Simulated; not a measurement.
**KBr: response to strain**

KBr is deformed so: xy engineering shear strain of +2 %. What stress and forces result, by LAPW, PAW and all-electron datasets made for the crystal?

Method: DFT r²SCAN, scalar-relativistic.

## 1. The system as given

Symmetry: Fm-3m, No. 225, cubic system. The conventional cell has a = 6.589 Å, b = 6.589 Å, c = 6.589 Å, α = 90.00°, β = 90.00°, γ = 90.00°. Around K (site symmetry m-3m) lie 6 Br at 3.29 Å. Around Br (site symmetry m-3m) lie 6 K at 3.29 Å.

Coordinates:

```cif
data_structure
_symmetry_space_group_name_H-M 'Fm-3m'
_symmetry_Int_Tables_number 225
_cell_length_a 6.5891
_cell_length_b 6.5891
_cell_length_c 6.5891
_cell_angle_alpha 90.000
_cell_angle_beta 90.000
_cell_angle_gamma 90.000
_cell_volume 286.07
loop_
_atom_site_label
_atom_site_type_symbol
_atom_site_symmetry_multiplicity
_atom_site_Wyckoff_symbol
_atom_site_fract_x
_atom_site_fract_y
_atom_site_fract_z
_atom_site_occupancy
K1 K 4 a 0.00000 0.00000 0.00000 1
Br1 Br 4 b 0.50000 0.00000 0.00000 1
```

The file gives the conventional cell by its symmetry; the runs use the cell typed in the input.

Atoms are numbered in the order of the input: K1, Br2.

## 2. The deformed structure

Space group Fm-3m before, Immm after.

## 3. Full-potential LAPW

Contents of input.yaml:

```yaml
crystal:
  lattice:
    - [0.0329454097, 3.2945409698, 3.2945409698]
    - [3.2945409698, 0.0329454097, 3.2945409698]
    - [3.3274863795, 3.3274863795, 0.0]
  atoms:
    - { symbol: K, position: [0.0, 0.0, 0.0] }
    - { symbol: Br, position: [0.5, 0.5, 0.5] }
kpoints:
  mp_grid: { grid: [7, 7, 7] }
scf:
  occupations: { method: fermi_dirac, width: 0.02 }
hamiltonian:
  xc: r2scan
  pseudopotentials: { kind: all_electron, lapw: { basis_error: 0.0005 } }
output:
  forces: true
  stress: true
  eigenvalues: true
```

Run with:

```bash
$ dft run input.yaml --threads 1 --pin off --max-ram 2048MiB --backend cpu --events-out ev --progress --plain --runs-dir out
```

Log (excerpt; [...] marks lines left out):

```text
LAPW: plane waves up to 6.048 Å⁻¹, error target 5.0e-4 eV per atom; small_component_spin mean_spin; K in spheres of 1.653 Å, 9 of its electrons in bands, Dirac shells []; Br in spheres of 1.641 Å, 25 of its electrons in bands, Dirac shells []
[...]
Pseudopotentials: kind: all_electron
Pseudopotential: K, LAPW, valence charge 9, Koelling and Harmon's equation, gaussian nucleus
Pseudopotential: Br, LAPW, valence charge 25, Koelling and Harmon's equation, gaussian nucleus
Functional definition: r2SCAN
[...]
Crystal: 2 atoms, lattice volume = 71.511 Å³
Basis set: ecut = 139.38360267297784 eV, 279 PW (Γ), FFT grids on a1−a2, a2, −a2+a3, exchange–correlation at level 3
Bands: 21, of which v1, the nominal top of the filled ones, is band 17 counted from 1 (16 counted from 0)
Symmetry: 8 space group operations
Space group: Immm (ITA 71), of the structure as read, at distance tolerance 4.2e-5 Å
k-points: 64 of 343
[...]
SCF iter   1: F=—  HF=-87331.347867 eV  |F-HF|=—  |Δ(HF+E_count)|=         —  Δρ=1.51e-2  dr2=4.23e-1  dr2_τ=9.60e-2  ethr=1.25e-3  ⟨swp⟩=2.2  Hψ=8619  notcnv=0
[...]
the basis was enlarged: its passes take 1.4 MiB over the memory plan, 1 of 1 planned eigensolver slots
[...]
SCF iter   7: F=-87331.149486 eV  HF=-87331.149486 eV  |F-HF|=3.22e-9  |Δ(HF+E_count)|=   1.59e-9  Δρ=7.14e-7  dr2=4.67e-10  dr2_τ=7.67e-10  ethr=3.03e-11  ⟨swp⟩=3.0  Hψ=4579  notcnv=0
[...]
SCF converged after 7 iterations
Free energy (F): -87331.149486 eV
[...]
E sigma→0 (E₀):  -87331.149486 eV
Fermi energy:    4.330613 eV
[...]
--- Forces (eV/Å), atoms counted from 1 ---
  atom   1  K      0.00000000     0.00000000     0.00000000
  atom   2  Br     0.00000000     0.00000000    -0.00000000
[...]
--- Stress (GPa, compression-positive) ---
        0.135327      -0.105547      -0.000000
       -0.105547       0.135327      -0.000000
       -0.000000      -0.000000       0.132617
  P = ⅓ Tr σ = 0.1344 GPa (1.344 kbar)
--- Band table (eV; the first three rows and the last of 64) ---
  k-point 0: bands = ["-233.4263", "-166.8370", "-166.8362", "-166.8353", "-57.2692", "-57.2689", "-57.2681", "-57.2671", "-57.2668", "-27.0670", "-10.9609", "-9.7658", "-9.7646", "-9.7634", "1.7449", "1.7664", "1.7901", "6.8588", "9.9232", "10.0072", "10.0904"]
[...]
```

Wall time 11 s (1 thread of Arm Neoverse V2, shared host).

Read from it: pressure 0.13 GPa; gap on the k mesh 5.07 eV (an odd mesh misses the zone boundary).

## 4. PAW with frozen cores

Edit input.yaml of step 3 so:

```diff
@@ -14,3 +14,3 @@
   xc: r2scan
-  pseudopotentials: { kind: all_electron, lapw: { basis_error: 0.0005 } }
+  pseudopotentials: { kind: paw }
 output:
@@ -19 +19,6 @@
   eigenvalues: true
+  efg: { contact_densities: true }
+  write_density: true
+  write_potential: true
+  elf: true
+  volumetric_format: npy
```

Run with:

```bash
$ dft run input.yaml --threads 1 --pin off --max-ram 2048MiB --backend cpu --events-out ev --progress --plain --runs-dir out
```

Log (excerpt; [...] marks lines left out):

```text
[...]
Pseudopotentials: kind: paw
Pseudopotential: K, paw, valence charge 9, recommended cutoff 500 eV (meta_gga)
Pseudopotential: Br, paw, valence charge 7, recommended cutoff 500 eV (meta_gga)
[... 1 set-up line as earlier in the session ...]
[...]
Crystal: 2 atoms, lattice volume = 71.511 Å³
Basis set: ecut = 500 eV, 1825 PW (Γ), exchange–correlation on 144×144×144 points (64 copies of the dense FFT grid, shifted against one another)
Bands: 12, of which v1, the nominal top of the filled ones, is band 8 counted from 1 (7 counted from 0)
[... 2 set-up lines as earlier in the session ...]
k-points: 64 of 343
[...]
SCF iter   1: F=—  HF=-4339.298879 eV  |F-HF|=—  |Δ(HF+E_count)|=         —  Δρ=2.51e-3  dr2=3.50e-3  dr2_τ=2.32e-3  ethr=1.77e-3  ⟨swp⟩=6.9  Hψ=5648  notcnv=0
[...]
Fermi energy:    3.262370 eV
[...]
--- Forces (eV/Å), atoms counted from 1 ---
  atom   1  K      0.00000000     0.00000000     0.00000000
  atom   2  Br     0.00000000     0.00000000     0.00000000
[...]
--- Stress (GPa, compression-positive) ---
        0.148264      -0.105358      -0.000000
       -0.105358       0.148264      -0.000000
       -0.000000      -0.000000       0.145507
  P = ⅓ Tr σ = 0.1473 GPa (1.473 kbar)
--- PAW observables at the nuclei: V_zz in 10²¹ V/m², potentials from the cell's mean, atoms counted from 1 ---
  atom   1  K  V_zz =    +0.098514   η = 0.9534   by run symmetry: allowed
            electrostatic potential = -2062.366461 V   contact ρ = 34723.096401 e/Å³
  atom   2  Br V_zz =    -0.316859   η = 0.9593   by run symmetry: allowed
            electrostatic potential = -4904.658798 V   contact ρ = 292993.458293 e/Å³
--- Band table (eV; the first three rows and the last of 64) ---
  k-point 0: bands = ["-28.1022", "-12.0220", "-10.8098", "-10.8087", "-10.8075", "0.6775", "0.6990", "0.7227", "5.7897", "8.8516", "8.9356", "9.0189"]
[...]
```

It took 10 s on 1 thread of Arm Neoverse V2, shared host.

Read from it: pressure 0.15 GPa; gap on the k mesh 5.07 eV (an odd mesh misses the zone boundary); Vzz K1 0.10 (η = 0.95), Br2 -0.32 (η = 0.96) (10²¹ V/m²).

The fields are shown in the conventional cell of this run's space group, carried over from its grid by interpolation.

Density in a lattice plane of the grid's cell (edges 4.61 and 6.59 Å, at 0.000 of the third edge), which holds K and Br.

Ten even steps from '0' (0.01 e/Å³) to '9' (4.02 e/Å³):
```
9841000000000148
5420000000000024
1000000000000000
0000000000000000
0000000000000000
0000000000000000
1100000000000001
2221000000000122
1221000000000122
0122000000000221
1221000000000122
2221000000000122
1100000000000001
0000000000000000
0000000000000000
0000000000000000
1000000000000000
5420000000000024
9841000000000148
9962000000000269
```
Columns run along the first of these edges and rows up along the second, over one cell in 16 and 20 even steps from the bottom left corner. Atoms in the plane (fractional): K at (0.00, 0.00), Br at (0.00, 0.50).

ELF in the same plane.

Ten even steps from ' ' (0.00) to '@' (0.88):
```
%%@@@@%%==              ==%%@@@@
@@@@@@**::              ::**@@@@
####++::                  ::++##
..                              
........                  ......
%%%%##**++::          ::++**##%%
@@@@@@%%##++::      ::++##%%@@@@
%%@@@@@@%%##--      --##%%@@@@@@
  --%%@@@@##==      ==##@@@@%%--
    **@@@@%%==      ==%%@@@@**  
  --%%@@@@##==      ==##@@@@%%--
%%@@@@@@%%##--      --##%%@@@@@@
@@@@@@%%##++::      ::++##%%@@@@
%%%%##**++::          ::++**##%%
........                  ......
..                              
####++::                  ::++##
@@@@@@**::              ::**@@@@
%%@@@@%%==              ==%%@@@@
++%%@@@@++              ++@@@@%%
```
Columns run along the first of these edges and rows up along the second, over one cell in 16 and 20 even steps from the bottom left corner. Atoms in the plane (fractional): K at (0.00, 0.00), Br at (0.00, 0.50).

Both are smooth fields of the valence electrons: close to the nuclei they are not physical.

The highest ELF values outside the cores: 0.89 in the shell around Br, 0.9 Å from Br.

## 5. Datasets made for this crystal

Edit input.yaml of step 4 so:

```diff
@@ -14,3 +14,3 @@
   xc: r2scan
-  pseudopotentials: { kind: paw }
+  pseudopotentials: { kind: all_electron, datasets: crystal }
 output:
@@ -20,5 +20 @@
   efg: { contact_densities: true }
-  write_density: true
-  write_potential: true
-  elf: true
-  volumetric_format: npy
```

Run with:

```bash
$ dft run input.yaml --threads 1 --pin off --max-ram 2048MiB --backend cpu --events-out ev --progress --plain --runs-dir out
```

Log (excerpt; [...] marks lines left out):

```text
[...]
[... 1 set-up line as earlier in the session ...]
Pseudopotential: K, paw, valence charge 9, recommended cutoff 200 eV (normal), Koelling and Harmon's equation, gaussian nucleus
Pseudopotential: Br, paw, valence charge 7, recommended cutoff 200 eV (normal), Koelling and Harmon's equation, gaussian nucleus
[... 1 set-up line as earlier in the session ...]
[...]
Crystal: 2 atoms, lattice volume = 71.511 Å³
Basis set: ecut = 200 eV, 459 PW (Γ), exchange–correlation on 90×90×90 points (27 copies of the dense FFT grid, shifted against one another)
Bands: 12, of which v1, the nominal top of the filled ones, is band 8 counted from 1 (7 counted from 0)
[... 2 set-up lines as earlier in the session ...]
k-points: 64 of 343
[...]
--- Forces (eV/Å), atoms counted from 1 ---
  atom   1  K      0.00000000     0.00000000     0.00000000
  atom   2  Br     0.00000000     0.00000000     0.00000000
[...]
--- Stress (GPa, compression-positive) ---
        0.134462      -0.105435      -0.000000
       -0.105435       0.134462      -0.000000
       -0.000000      -0.000000       0.131707
  P = ⅓ Tr σ = 0.1335 GPa (1.335 kbar)
--- PAW observables at the nuclei: V_zz in 10²¹ V/m², potentials from the cell's mean, atoms counted from 1 ---
  atom   1  K  V_zz =    +0.097442   η = 0.9541   by run symmetry: allowed
            electrostatic potential = -2062.927615 V   contact ρ = 34750.482298 e/Å³
  atom   2  Br V_zz =    -0.315160   η = 0.9588   by run symmetry: allowed
            electrostatic potential = -4905.000140 V   contact ρ = 292858.416671 e/Å³
--- Band table (eV; the first three rows and the last of 64) ---
  k-point 0: bands = ["-27.0668", "-10.9612", "-9.7654", "-9.7643", "-9.7631", "1.7447", "1.7661", "1.7898", "6.8593", "9.9233"]
[...]
```

It took 11 s on 1 thread of Arm Neoverse V2, shared host.

This run gives: pressure 0.13 GPa; gap on the k mesh 5.07 eV (an odd mesh misses the zone boundary); Vzz K1 0.10 (η = 0.95), Br2 -0.32 (η = 0.96) (10²¹ V/m²).

## 6. Side by side

Stress (GPa, compression positive):

```csv
method,xx,yy,zz,yz,xz,xy
LAPW,0.14,0.14,0.13,0.00,0.00,-0.11
PAW,0.15,0.15,0.15,0.00,0.00,-0.11
crystal datasets,0.13,0.13,0.13,0.00,0.00,-0.11
```

```
          method  pressure (GPa)  gap on the k mesh (eV)  Vzz K1 (10²¹ V/m²)  Vzz Br2 (10²¹ V/m²)  SCF cycles, all passes  time
            LAPW            0.13                    5.07                   –                    –                       7  11 s
             PAW            0.15                    5.07                0.10                -0.32                       6  10 s
crystal datasets            0.13                    5.07                0.10                -0.32                       8  11 s
```

## 7. Outcome

| quantity | value |
| --- | --- |
| pressure | LAPW 0.13, PAW 0.15, crystal datasets 0.13 GPa |
| largest shear or deviatoric stress (LAPW) | 0.11 GPa |

**Reading.** The largest part of the stress beyond the pressure is 0.11 GPa in size, in the xy component; the atoms are carried along and not relaxed. No run of the undeformed cell stands beside it, so the pressure holds what the given cell had before the change. PAW: stress within 0.01 GPa of LAPW. Crystal datasets: stress within 0.01 GPa of LAPW.
